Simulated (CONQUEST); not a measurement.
# Mg2Ge (Fm-3m) in CONQUEST: settings compared

Aim: see how the results for Mg2Ge move with the level of theory and the settings. Levels: LDA-VWN, PW91. Tasks: single point.

Program: CONQUEST 1.3. These are calculated values, not measurements. Logs are shortened: lines on timing, memory, paths and dates and some standing lists are left out, and cuts for length are marked.

## Step 1: The crystal as given

Symmetry: Fm-3m, No. 225, cubic system. Conventional cell: a = 6.378 Å, b = 6.378 Å, c = 6.378 Å, α = 90.00°, β = 90.00°, γ = 90.00°. Ge (site symmetry m-3m) is surrounded by 8 Mg at 2.76 Å. Mg (site symmetry -43m) is surrounded by 4 Ge at 2.76 Å.

## Step 2: Single point, LDA-VWN (edges of the box strained at random at fixed volume)

The input, Conquest_input:

```
IO.Title Mg2Ge
IO.Coordinates coords.dat
IO.FractionalAtomicCoords F
IO.Iprint 2
IO.Iprint_init 1
General.NumberOfSpecies 2
General.PseudopotentialType hamann
General.FunctionalType -1007
General.DifferentFunctional T
AtomMove.TypeOfRun static
AtomMove.FullStress T
Grid.GridCutoff 250
DM.SolutionMethod diagon
Diag.MPMesh T
Diag.GammaCentred T
Diag.MPMeshX 5
Diag.MPMeshY 5
Diag.MPMeshZ 4
Diag.kT 0.00367493
minE.SCTolerance 1e-6
SC.MaxIters 100
IO.AtomChargeOutput T
SC.KerkerPreCondition T
SC.MaxPulay 2
SC.LateStageReset 10
IO.DumpChargeDensity T
IO.DumpTotPot T
%block ChemicalSpeciesLabel
1 72.610 Ge
2 24.310 Mg
%endblock
```

The input, coords.dat:

```
    8.7380917105     0.0000000000     0.0000000000
    0.0000000000     8.2233284245     0.0000000000
    0.0000000000     0.0000000000    12.1830454282
6
  0.0000000000   0.0000000000   0.0000000000 1 T T T
  4.3690458553   4.1116642122   6.0915227141 1 T T T
  0.0000000000   4.1116642122   3.0457613571 2 T T T
  4.3690458553   0.0000000000   9.1372840712 2 T T T
  0.0000000000   4.1116642122   9.1372840712 2 T T T
  4.3690458553   0.0000000000   3.0457613571 2 T T T
```

Potentials or basis: PseudoDojo NC LDA, SZP, grid cutoff 250 Ha.

Started as:

```console
$ Conquest
```

Standard output:

```text
Simulation cell dimensions:     8.7381 a0 x     8.2233 a0 x    12.1830 a0

      Atomic coordinates (a0)
         Atom         X         Y         Z  Species
            1    0.0000    0.0000    0.0000        1
            2    4.3690    4.1117    6.0915        1
            3    0.0000    4.1117    3.0458        2
            4    4.3690    0.0000    9.1373        2
            5    0.0000    4.1117    9.1373        2
            6    4.3690    0.0000    3.0458        2

         Monkhorst-Pack mesh:   5 x   5 x   4 gamma-centred
        This calculation includes non-local pseudopotentials,
         with a maximum core radius of      9.03060065

    Job title: Mg2Ge
    Job to be run: static calculation

    Ground state search:
      Support functions represented with PAO basis
      1:1 PAO to SF mapping
      Non-spin-polarised electrons
      Solving for the K matrix using diagonalisation
      Using Fermi-Dirac smearing

    Integration grid size:     64 x   60 x   96

    Integration grid spacing:  0.137 a0 x 0.137 a0 x 0.127 a0

    Number of species:  2
    --------------------------------------------------------
    |   #  mass (au)  Charge (e)  SF Rad (a0)  NSF  Label  |
    --------------------------------------------------------
    |   1     72.610      14.000        7.264   14  Ge     |
    |   2     24.310      10.000        9.183    8  Mg     |
    --------------------------------------------------------
          SCF tolerance:                 0.00000100
          SCF iterations:               100

    LibXC version:  6. 2. 2
    Using the LDA functional Slater exchange
    Using the LDA functional Vosko, Wilk & Nusair (VWN5)

           radial cut-off to be used is taken to be max PAO cut-off radius for this species:    7.010664

           greatest ang. mom. for making density from PAOs:  2

           radial cut-off to be used is taken to be max PAO cut-off radius for this species:    9.030601

           greatest ang. mom. for making density from PAOs:  1
    Minimum blocs/proc is     5760. Maximum blocs/proc is     5760
    set_atom_dens: In set_atomic_density, electrons :      68.000000000000
 matrix_size & matrix_size_padH =           60          60

    Screened ion int: energy:    -320.133413503774 Ha

    new_SC_potl: Starting.  Tolerance:  0.10000E-05

    PulayMixSC: Starting Pulay mixing, A_up =  0.500 A_dn =  0.500
    PulayMixSC: Spin non-polarised calculation.
    PulayMixSC: with Kerker preconditioning, q0 =  0.100
          Harris-Foulkes Energy            :      -415.613083123499393 Ha
          GroundState Energy (E-(1/2)TS)   :      -415.613111100585684 Ha
          Free Energy (E-TS)               :      -415.613139077671974 Ha
          DFT Total Energy                 :      -415.538321820459828 Ha
          Total number of electrons        :        67.999999999998380
    PulayMixSC: Pulay iteration     1 residual:              0.17850E-02
          Harris-Foulkes Energy            :      -415.575211286620743 Ha
          GroundState Energy (E-(1/2)TS)   :      -415.575399934275993 Ha
          Free Energy (E-TS)               :      -415.575588581931299 Ha
          DFT Total Energy                 :      -415.564736369819684 Ha
          Total number of electrons        :        68.000031693455398
    PulayMixSC: Pulay iteration     2 residual:              0.74735E-03
          Harris-Foulkes Energy            :      -415.568029776141259 Ha
          GroundState Energy (E-(1/2)TS)   :      -415.568375624086173 Ha
          Free Energy (E-TS)               :      -415.568721472031143 Ha
          DFT Total Energy                 :      -415.567680221921080 Ha
          Total number of electrons        :        68.000056511082377
    PulayMixSC: Pulay iteration     3 residual:              0.17160E-03
          Harris-Foulkes Energy            :      -415.567818018662706 Ha
          GroundState Energy (E-(1/2)TS)   :      -415.568158517710060 Ha
          Free Energy (E-TS)               :      -415.568499016757414 Ha
          DFT Total Energy                 :      -415.567756766335435 Ha
          Total number of electrons        :        68.000059381987043
    PulayMixSC: Pulay iteration     4 residual:              0.82562E-04
          Harris-Foulkes Energy            :      -415.567773662225648 Ha
          GroundState Energy (E-(1/2)TS)   :      -415.568111466711855 Ha
          Free Energy (E-TS)               :      -415.568449271198062 Ha
          DFT Total Energy                 :      -415.567771769251465 Ha
          Total number of electrons        :        68.000060159792909
    PulayMixSC: Pulay iteration     5 residual:              0.17611E-04
          Harris-Foulkes Energy            :      -415.567772103488267 Ha
          GroundState Energy (E-(1/2)TS)   :      -415.568110158398383 Ha
          Free Energy (E-TS)               :      -415.568448213308443 Ha
          DFT Total Energy                 :      -415.567771644211462 Ha
          Total number of electrons        :        68.000059613363035
    PulayMixSC: Pulay iteration     6 residual:              0.74743E-05
          Harris-Foulkes Energy            :      -415.567771422161854 Ha
          GroundState Energy (E-(1/2)TS)   :      -415.568109494366581 Ha
          Free Energy (E-TS)               :      -415.568447566571308 Ha
          DFT Total Energy                 :      -415.567771379456133 Ha
          Total number of electrons        :        68.000060120353155
    PulayMixSC: Pulay iteration     7 residual:              0.22532E-05
          Harris-Foulkes Energy            :      -415.567772006275732 Ha
          GroundState Energy (E-(1/2)TS)   :      -415.568110001189552 Ha
          Free Energy (E-TS)               :      -415.568447996103373 Ha
          DFT Total Energy                 :      -415.567771997115642 Ha
          Total number of electrons        :        68.000059261399940
    PulayMixSC: Pulay iteration     8 residual:              0.12351E-05
          Harris-Foulkes Energy            :      -415.567772097654029 Ha
          GroundState Energy (E-(1/2)TS)   :      -415.568110011813928 Ha
          Free Energy (E-TS)               :      -415.568447925973828 Ha
          DFT Total Energy                 :      -415.567772097551256 Ha
          Total number of electrons        :        68.000061163421847
    PulayMixSC: Pulay iteration     9 residual:              0.34513E-06
    PulayMixSC: Reached SCF tolerance of  0.34513E-06 after      9 iterations
      | Number of electrons      =        68.000061
      |* band energy as 2Tr[K.H] =       -92.855929935190389 Ha
      |  screened ion-ion energy =      -320.133413503773568 Ha
      |  Ha correction           =         1.713574409814650 Ha
      |  XC correction           =        -4.291999079504427 Ha
      | GS Energy as E-(1/2)TS   =      -415.568110011813928 Ha
      | Free Energy as E-TS      =      -415.568447925973828 Ha
      |* Harris-Foulkes energy   =      -415.567772097654029 Ha
      |* DFT total energy        =      -415.567772097551256 Ha
      |  estimated accuracy      =        -0.000000000102773 Ha

    force: Forces on atoms (Ha/a0)
    force:  Atom   X              Y              Z
    force:     1   0.0000000000  -0.0000000000  -0.0000000000
    force:     2  -0.0000000001   0.0000000001  -0.0000000000
    force:     3   0.0000000000  -0.0000000000   0.0026159534
    force:     4   0.0000000000  -0.0000000000   0.0026159534
    force:     5   0.0000000000  -0.0000000000  -0.0026159531
    force:     6   0.0000000000  -0.0000000000  -0.0026159531

    force: Maximum force :        0.00261595(Ha/a0) on atom         4 in z direction
    force: Force Residual:        0.00213592 Ha/a0
    force: Total stress:          0.26618416     0.00000001    -0.00000000 GPa
                            -0.00000001    -4.40815660    -0.00000000
                             0.00000000    -0.00000000    -0.04030477
    force: Average pressure:      1.39409241 GPa

    force: Finished force
    get_E_and_F: Change in energy during last step of electronic optimisation: -0.91378E-07

    BIBLIOGRAPHY: Please consider citing the following references in the conquest.bib file

    CONQUEST:         Bowler2002pt, Miyazaki2004, Nakata2020
    Basis:            Bowler2019
    DM:               Bowler:2006xr
    Pseudopotentials: Hamann2013, Bowler2019
    XC references from LibXC:
      P. A. M. Dirac.,  Math. Proc. Cambridge Philos. Soc. 26, 376 (1930)

    Warnings written to file Conquest_warnings; please check
```

Run time: 2.6 min. Hardware: 1 thread of Intel Xeon Platinum 8259CL at 2.50GHz (Skylake/Cascade Lake), shared host; peak memory 2.2 GiB.

Results:

| Item | Value |
| --- | --- |
| Free energy | -11308.1935 eV |
| Pressure | 1.4 GPa |
| Largest force | 0.135 eV/Å |
| Band gap on the k mesh | 0.13 eV |
| Mulliken charges | Ge -1.02; Mg +0.51 e |

Forces in eV/Å, atoms in the order of the input:
```
Ge   0.000  0.000  0.000
Ge   0.000  0.000  0.000
Mg   0.000  0.000  0.135
Mg   0.000  0.000  0.135
Mg   0.000  0.000 -0.135
Mg   0.000  0.000 -0.135
```

Caveat: the atomic basis is small; Mulliken charges move with the basis; an odd mesh through Γ misses points on the zone boundary, where band edges often lie; the basis of atomic orbitals isn't converged, which shifts pressures, moduli and gaps.

## Step 3: Single point, PW91

The input, Conquest_input:

```
IO.Title Mg2Ge
IO.Coordinates coords.dat
IO.FractionalAtomicCoords T
IO.Iprint 2
IO.Iprint_init 1
General.NumberOfSpecies 2
General.PseudopotentialType hamann
General.FunctionalType -109134
General.DifferentFunctional T
AtomMove.TypeOfRun static
AtomMove.FullStress T
Grid.GridCutoff 80
DM.SolutionMethod diagon
Diag.MPMesh T
Diag.GammaCentred T
Diag.MPMeshX 4
Diag.MPMeshY 4
Diag.MPMeshZ 3
Diag.kT 0.00099223
minE.SCTolerance 1e-6
SC.MaxIters 100
IO.AtomChargeOutput T
IO.DumpChargeDensity T
IO.DumpTotPot T
%block ChemicalSpeciesLabel
1 72.610 Ge
2 24.310 Mg
%endblock
```

The input, coords.dat:

```
    8.5225269665     0.0000000000     0.0000000000
    0.0000000000     8.5225269665     0.0000000000
    0.0000000000     0.0000000000    12.0526732229
6
  0.0000000000   0.0000000000   0.0000000000 1 T T T
  0.5000000000   0.5000000000   0.5000000000 1 T T T
  0.0000000000   0.5000000000   0.2500000000 2 T T T
  0.5000000000   0.0000000000   0.7500000000 2 T T T
  0.0000000000   0.5000000000   0.7500000000 2 T T T
  0.5000000000   0.0000000000   0.2500000000 2 T T T
```

Potentials or basis: PseudoDojo NC PBEsol, SZP, grid cutoff 80 Ha.

Started as:

```console
$ Conquest
```

Standard output:

```text
Simulation cell dimensions:     8.5225 a0 x     8.5225 a0 x    12.0527 a0

      Atomic coordinates (a0)
         Atom         X         Y         Z  Species
            1    0.0000    0.0000    0.0000        1
            2    4.2613    4.2613    6.0263        1
            3    0.0000    4.2613    3.0132        2
            4    4.2613    0.0000    9.0395        2
            5    0.0000    4.2613    9.0395        2
            6    4.2613    0.0000    3.0132        2

         Monkhorst-Pack mesh:   4 x   4 x   3 gamma-centred
        This calculation includes non-local pseudopotentials,
         with a maximum core radius of      9.03060065

    Job title: Mg2Ge
    Job to be run: static calculation

    Ground state search:
      Support functions represented with PAO basis
      1:1 PAO to SF mapping
      Non-spin-polarised electrons
      Solving for the K matrix using diagonalisation
      Using Fermi-Dirac smearing

    Integration grid size:     36 x   36 x   60

    Integration grid spacing:  0.237 a0 x 0.237 a0 x 0.201 a0

    Number of species:  2
    --------------------------------------------------------
    |   #  mass (au)  Charge (e)  SF Rad (a0)  NSF  Label  |
    --------------------------------------------------------
    |   1     72.610      14.000        7.339   14  Ge     |
    |   2     24.310      10.000        9.469    8  Mg     |
    --------------------------------------------------------
          SCF tolerance:                 0.00000100
          SCF iterations:               100

    LibXC version:  6. 2. 2
    Using the GGA functional Perdew & Wang 91
    Using the GGA functional Perdew & Wang 91

           radial cut-off to be used is taken to be max PAO cut-off radius for this species:    7.094792

           greatest ang. mom. for making density from PAOs:  2

           radial cut-off to be used is taken to be max PAO cut-off radius for this species:    9.030601

           greatest ang. mom. for making density from PAOs:  1
    Minimum blocs/proc is     1215. Maximum blocs/proc is     1215
    set_atom_dens: In set_atomic_density, electrons :      68.000000000000
 matrix_size & matrix_size_padH =           60          60

    Screened ion int: energy:    -320.064800666224 Ha

    new_SC_potl: Starting.  Tolerance:  0.10000E-05

    PulayMixSC: Starting Pulay mixing, A_up =  0.500 A_dn =  0.500
    PulayMixSC: Spin non-polarised calculation.
          Harris-Foulkes Energy            :      -416.847041125616045 Ha
          (TS=0 as O(N) or entropic contribution is negligible)
          DFT Total Energy                 :      -416.779867987974455 Ha
          Total number of electrons        :        68.000000000004590
    PulayMixSC: Pulay iteration     1 residual:              0.17356E-02
          Harris-Foulkes Energy            :      -416.809504225347609 Ha
          GroundState Energy (E-(1/2)TS)   :      -416.809512523800720 Ha
          Free Energy (E-TS)               :      -416.809520822253774 Ha
          DFT Total Energy                 :      -416.806203774185803 Ha
          Total number of electrons        :        68.000029992888372
    PulayMixSC: Pulay iteration     2 residual:              0.57679E-03
          Harris-Foulkes Energy            :      -416.806928056411039 Ha
          GroundState Energy (E-(1/2)TS)   :      -416.806944128083330 Ha
          Free Energy (E-TS)               :      -416.806960199755622 Ha
          DFT Total Energy                 :      -416.806744026102820 Ha
          Total number of electrons        :        68.000046500745853
    PulayMixSC: Pulay iteration     3 residual:              0.16543E-03
          Harris-Foulkes Energy            :      -416.806769672151177 Ha
          GroundState Energy (E-(1/2)TS)   :      -416.806790429173418 Ha
          Free Energy (E-TS)               :      -416.806811186195603 Ha
          DFT Total Energy                 :      -416.806771801373998 Ha
          Total number of electrons        :        68.000054338375961
    PulayMixSC: Pulay iteration     4 residual:              0.38860E-04
          Harris-Foulkes Energy            :      -416.806772246233891 Ha
          GroundState Energy (E-(1/2)TS)   :      -416.806792827960692 Ha
          Free Energy (E-TS)               :      -416.806813409687436 Ha
          DFT Total Energy                 :      -416.806772227863178 Ha
          Total number of electrons        :        68.000055632538846
    PulayMixSC: Pulay iteration     5 residual:              0.10324E-05
          Harris-Foulkes Energy            :      -416.806771872873583 Ha
          GroundState Energy (E-(1/2)TS)   :      -416.806792573626637 Ha
          Free Energy (E-TS)               :      -416.806813274379692 Ha
          DFT Total Energy                 :      -416.806771867714644 Ha
          Total number of electrons        :        68.000055515507952
    PulayMixSC: Pulay iteration     6 residual:              0.37562E-06
    PulayMixSC: Reached SCF tolerance of  0.37562E-06 after      6 iterations
      | Number of electrons      =        68.000056
      |* band energy as 2Tr[K.H] =       -93.104093695297450 Ha
      |  screened ion-ion energy =      -320.064800666224016 Ha
      |  Ha correction           =         1.484779405923939 Ha
      |  XC correction           =        -5.122633889264589 Ha
      | GS Energy as E-(1/2)TS   =      -416.806792573626637 Ha
      | Free Energy as E-TS      =      -416.806813274379692 Ha
      |* Harris-Foulkes energy   =      -416.806771872873583 Ha
      |* DFT total energy        =      -416.806771867714644 Ha
      |  estimated accuracy      =        -0.000000005158938 Ha

    force: Forces on atoms (Ha/a0)
    force:  Atom   X              Y              Z
    force:     1  -0.0000000000   0.0000000000   0.0000000000
    force:     2  -0.0000000000  -0.0000000000   0.0000000000
    force:     3   0.0000000000  -0.0000000000   0.0000000000
    force:     4  -0.0000000000   0.0000000000   0.0000000000
    force:     5   0.0000000000  -0.0000000000   0.0000000000
    force:     6  -0.0000000000   0.0000000000   0.0000000000

    force: Maximum force :        0.00000000(Ha/a0) on atom         2 in z direction
    force: Force Residual:        0.00000000 Ha/a0
    force: Total stress:         -3.53135023     0.00000000     0.00000000 GPa
                             0.00000000    -3.53135023     0.00000000
                             0.00000000     0.00000000    -3.09608256
    force: Average pressure:      3.38626101 GPa

    force: Finished force
    get_E_and_F: Change in energy during last step of electronic optimisation:  0.37336E-06

    BIBLIOGRAPHY: Please consider citing the following references in the conquest.bib file

    CONQUEST:         Bowler2002pt, Miyazaki2004, Nakata2020
    Basis:            Bowler2019
    DM:               Bowler:2006xr
    Pseudopotentials: Hamann2013, Bowler2019
    XC references from LibXC:
      J. P. Perdew. In P. Ziesche and H. Eschrig, editors, Proceedings of the 75. WE-Heraeus-Seminar and 21st Annual Internati
      J. P. Perdew, J. A. Chevary, S. H. Vosko, K. A. Jackson, M. R. Pederson, D. J. Singh, and C. Fiolhais.,  Phys. Rev. B 46
      J. P. Perdew. In P. Ziesche and H. Eschrig, editors, Proceedings of the 75. WE-Heraeus-Seminar and 21st Annual Internati
      J. P. Perdew, J. A. Chevary, S. H. Vosko, K. A. Jackson, M. R. Pederson, D. J. Singh, and C. Fiolhais.,  Phys. Rev. B 46

    Warnings written to file Conquest_warnings; please check
```

Run time: 40 s. Hardware: 1 thread of Intel Xeon Platinum 8259CL at 2.50GHz (Skylake/Cascade Lake), shared host; peak memory 0.59 GiB.

What came out:

| Item | Value |
| --- | --- |
| Free energy | -11341.8912 eV |
| Pressure | 3.4 GPa |
| Band gap on the k mesh | 0.17 eV |
| Mulliken charges | Ge -1.05; Mg +0.53 e |

Caveat: the potentials were made for another functional, which shifts forces and pressure; the atomic basis is small; Mulliken charges move with the basis; an odd mesh through Γ misses points on the zone boundary, where band edges often lie; the basis of atomic orbitals isn't converged, which shifts pressures, moduli and gaps; the run breaks the cell's symmetry a little. A hybrid or GW would open this gap; PW91 tends to underestimate it.
